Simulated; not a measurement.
## AlGaN2: the gap under strain

AlGaN2, P3m1, a = 3.119 Å, c = 5.052 Å. The structure is a Materials Project entry; whether it is the stable form wasn't checked. The program: LDA, PAW, 420 eV, Γ-centred 12×12×6 mesh on 4 atoms, Gaussian smearing 0.02 eV; no spin polarisation. Series: strain along c alone, the other axes held, atoms relaxed; x is the strain in per cent. The gap is sought over the whole zone.

```
x (%) gap y (eV)
 -6.0           ?
 -4.0       3.305
 -2.0       3.254
  0.0       3.087
  2.0       2.859
  4.0       2.622
  6.0       2.375
```

Fit y = E0 + c1 x + c2 x² to the other rows, give the deformation potential for this strain, and predict the missing gap.

Least squares on the rows shown. y = 3.0738 − 0.085521 x − 0.0056250 x². The deformation potential is 100 c1 = -8.55 eV per unit strain. The two rows next to zero alone give -9.89 eV per unit strain, the better figure for small strains. With a term in x³ added, the coefficient of x becomes -0.09918, 16 % more, which shows how far this figure hangs on the form. At x = -6.0 the fit asked for gives 3.384 eV. The run gave 3.337 eV, so the fit is 0.047 eV too high, 4.9 % of the span of the series, against an rms of 0.021 eV on the fitted rows. The row lies outside the fitted range. With a term in x³ added, a fit to the same known rows predicts 3.224 eV, which misses by about as much or more on the other side: the known rows don't fix the higher terms. Also, the valence top alone changes its slope among the fitted rows, as when another band takes over that edge, which can bend the series.

Semilocal functionals give gaps under the measured ones; changes of the gap mostly carry over better.

Time and hardware: 14 of the runs behind this (inputs of 4 atoms) took 11 to 60 s of wall time each (median 17 s), on one thread of Arm Neoverse V1 or Intel Xeon at 2.5 GHz (Skylake/Cascade Lake). Of these: LDA single point, 12 s; LDA relaxation (6 runs), 30 to 60 s each. The times give a sense of scale, and aren't a controlled comparison. The hosts were shared with other jobs. The program was a development build.
